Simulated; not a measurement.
input.yaml

```yaml
crystal:
  lattice:
    - [2.957, -5.117, 0.0]
    - [2.957, 5.117, 0.0]
    - [-1.9253310823, 0.0, 5.8387502279]
  atoms:
    - { symbol: Al, position: [0.8338, 0.1662, 0.0] }
    - { symbol: Al, position: [0.1662, 0.8338, 0.0] }
    - { symbol: Cl, position: [0.06951, 0.42689, 0.7752] }
    - { symbol: Cl, position: [0.57311, 0.93049, 0.2248] }
    - { symbol: Cl, position: [0.93049, 0.57311, 0.2248] }
    - { symbol: Cl, position: [0.42689, 0.06951, 0.7752] }
    - { symbol: Cl, position: [0.2147, 0.2147, 0.2263] }
    - { symbol: Cl, position: [0.7853, 0.7853, 0.7737] }
basis:
  ecutwfc: 420
kpoints:
  mp_grid: { grid: [6, 6, 4] }
hamiltonian:
  xc: pbe
  dispersion: d3bj
scf:
  occupations: { method: gaussian, width: 0.02 }
output:
  forces: true
  stress: true
  eigenvalues: true
relax:
  adjacent_minimum: "off"
  f_tol: 0.01
  max_steps: 40
```

Launched with
```bash
dft run input.yaml --threads 2 --pin off --max-ram 5120MiB --backend cpu --events-out ev --progress --plain --runs-dir out
```

Theory: DFT PBE+D3(BJ), scalar-relativistic, plane waves, PAW.

Part of what the program printed, abridged (final results; tables in files aren't shown):

```
SCF converged after 3 iterations
Free energy (F): -7565.709381 eV
Harris-Foulkes:  -7565.709381 eV  (|F-HF|=5.99e-9)
Internal energy: -7565.709381 eV  (E = F + TS)
E sigma→0 (E₀):  -7565.709381 eV
Fermi energy:    4.755339 eV
--- Per-component energies (eV) ---
  E_band       = -131.108675
  E_kinetic    = 1020.789368
  E_local      = -1546.107927  (includes V_loc(G=0)·N_el)
  E_nonlocal   = 188.808081
  E_hartree    = 493.377837
  E_xc         = -724.877278
  E_vxc        = -793.869650  (∫ρ·V_xc dr)
  E_paw        = -4889.496381  (= ΣΔE_a)
  E_vpaw       = 12.515068  (= ΣTr[D̂ρ^β])
  E_aug_tail   = 0.000539  (compensation charges beyond the density's cutoff)
  E_ewald      = -2106.487730
  E_disp       = -1.715889  (pairwise vdW)
  E_smearing   =  0.000000  (= −TS)
--- Forces (eV/Å), atoms counted from 1 ---
  atom   1  Al     0.00000000     0.00007640     0.00000000
  atom   2  Al     0.00000000    -0.00007640     0.00000000
  atom   3  Cl     0.00014196    -0.00001178    -0.00001033
  atom   4  Cl    -0.00014196    -0.00001178     0.00001033
  atom   5  Cl    -0.00014196     0.00001178     0.00001033
  atom   6  Cl     0.00014196     0.00001178    -0.00001033
  atom   7  Cl    -0.00007491     0.00000000    -0.00001999
  atom   8  Cl     0.00007491     0.00000000     0.00001999
--- Stress (GPa, compression-positive) ---
        0.489711       0.000000      -0.002664
        0.000000       0.504307       0.000000
       -0.002662       0.000000       0.219161
  P = ⅓ Tr σ = 0.4044 GPa (4.044 kbar)
--- Band table (eV; the first three rows and the last of 47) ---
  k-point 0: bands = ["-12.6228", "-11.4298", "-11.2479", "-11.2405", "-10.9628", "-10.9606", "-3.3184", "-2.4469", "-1.4959", "-1.3782", "-1.2146", "-0.8847", "-0.7413", "0.2233", "0.6577", "0.8445", "0.9476", "1.1471", "1.2017", "1.8096", "1.8804", "1.9976", "2.0061", "2.0226", "7.5506", "7.6504", "9.3046", "10.1941", "10.6589", "10.8214", "11.3119", "11.4322"]
  k-point 1: bands = ["-12.5689", "-11.5129", "-11.2461", "-11.2412", "-10.9650", "-10.9593", "-3.3186", "-2.1712", "-1.4117", "-1.3612", "-1.3458", "-0.8270", "-0.7972", "0.2322", "0.6337", "0.8920", "0.9156", "1.1749", "1.2006", "1.5148", "1.8598", "1.8655", "1.9801", "1.9913", "7.6393", "7.9700", "9.3359", "10.3223", "10.3493", "11.1783", "11.2334", "11.6492"]
  k-point 2: bands = ["-12.5060", "-11.6042", "-11.2444", "-11.2425", "-10.9673", "-10.9578", "-3.3152", "-1.8261", "-1.5121", "-1.3387", "-1.2629", "-0.9133", "-0.7293", "0.3876", "0.4076", "0.8617", "0.9147", "0.9880", "1.1503", "1.3439", "1.8644", "1.9132", "1.9465", "1.9482", "7.6673", "8.3458", "9.3858", "10.1485", "10.6577", "10.8599", "11.1435", "11.8228"]
  k-point 46: bands = ["-12.0767", "-11.7738", "-11.3493", "-11.3355", "-11.1556", "-11.0066", "-2.8721", "-2.1670", "-1.6256", "-0.9720", "-0.8270", "-0.6601", "-0.2924", "0.2680", "0.6060", "0.6420", "0.8172", "0.9433", "0.9633", "1.3284", "1.5360", "1.6047", "1.7269", "1.8894", "7.7037", "8.1772", "9.9607", "10.1309", "10.7160", "10.7204", "11.0002", "11.3040"]
--- Relaxed structure (5 steps of the walk, 5 accepted, 0 SCFs on fresh bases) ---
  F+E_penalty+E_count = -7565.70938068 eV   max|allowed force component| = 1.420e-4 eV/Å
  atoms:
    - { symbol: Al, position: [0.83343005, 0.16656994, 0.0] }
    - { symbol: Al, position: [0.16656994, 0.83343005, 0.0] }
    - { symbol: Cl, position: [0.07078342, 0.42593117, 0.77246204] }
    - { symbol: Cl, position: [0.57406882, 0.92921657, 0.22753795] }
    - { symbol: Cl, position: [0.92921657, 0.57406882, 0.22753795] }
    - { symbol: Cl, position: [0.42593117, 0.07078342, 0.77246204] }
    - { symbol: Cl, position: [0.21792765, 0.21792765, 0.22961245] }
    - { symbol: Cl, position: [0.78207234, 0.78207234, 0.77038754] }
```

The relaxation met its thresholds.

The run took 46 s on 2 threads of Intel(R) Xeon(R) Processor @ 2.70GHz, with other jobs on the host, peak memory 0.57 GiB.